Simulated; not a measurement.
## CdO2 under changes of volume

One of the cells (14.470 Å³/atom); the others are scaled copies at fixed shape and fractional positions:

```
CELL_PARAMETERS angstrom
3.47623 0.00000 0.00000
-1.73811 3.01050 0.00000
0.00000 0.00000 4.14808
ATOMIC_POSITIONS crystal
Cd 0.00000 0.00000 0.00000
O 0.33333 0.66667 0.24422
O 0.66667 0.33333 0.75578
```

The cell comes from a database or a generator and needn't be the stable form of this composition.

| Property | Result |
| --- | --- |
| Program | unnamed code |
| Functional | r2SCAN |
| Potentials or basis | all-electron LAPW, scalar-relativistic |
| Cutoff | 311 eV (chosen from the basis error) |
| Basis error allowed | 0.002 eV/atom |
| k mesh | 9 × 9 × 7 |
| Occupations | fermi-dirac, width 0.05 eV |
| Spin | no spin polarisation |

| volume (Å³/atom) | energy over the lowest point (meV/atom) | pressure (GPa) | largest force (eV/Å) |
| --- | --- | --- | --- |
| 13.602 | 0.00 | -5.1 | 0.076 |
| 13.891 | ? | ? | ? |
| 14.181 | 25.14 | -8.4 | 0.150 |
| 14.470 | 41.90 | -9.8 | 0.250 |
| 14.760 | 60.97 | -11.0 | 0.343 |
| 15.049 | 82.05 | -12.0 | 0.430 |
| 15.338 | 104.87 | -12.9 | 0.510 |

Question: What does the run at 13.891 Å³/atom give?

Answer: Energy over the lowest point 11.04 meV/atom; pressure -6.9 GPa; largest force 0.041 eV/Å.

Worked out: A Birch-Murnaghan fit of order 3 (a polynomial in V^(-2/3)) to the other rows has no minimum within the range. It gives 11.03 meV/atom at 13.891 Å³/atom, against the run's 11.04, and -dE/dV = -7.0 GPa, against -6.9.

Energies are extrapolated to zero smearing.

Time and hardware: 7 timed runs behind this (r2SCAN single point; inputs of 3 atoms) took 12 to 16 s of wall time each (median 15 s), on 2 threads of Intel Xeon Platinum 8488C (Sapphire Rapids). Launch command: `dft run input.yaml --threads 2 --pin off --max-ram 6144MiB --backend cpu --events-out ev --progress --plain --runs-dir out`. The hosts were shared, so the times are rough. The program was a development build.
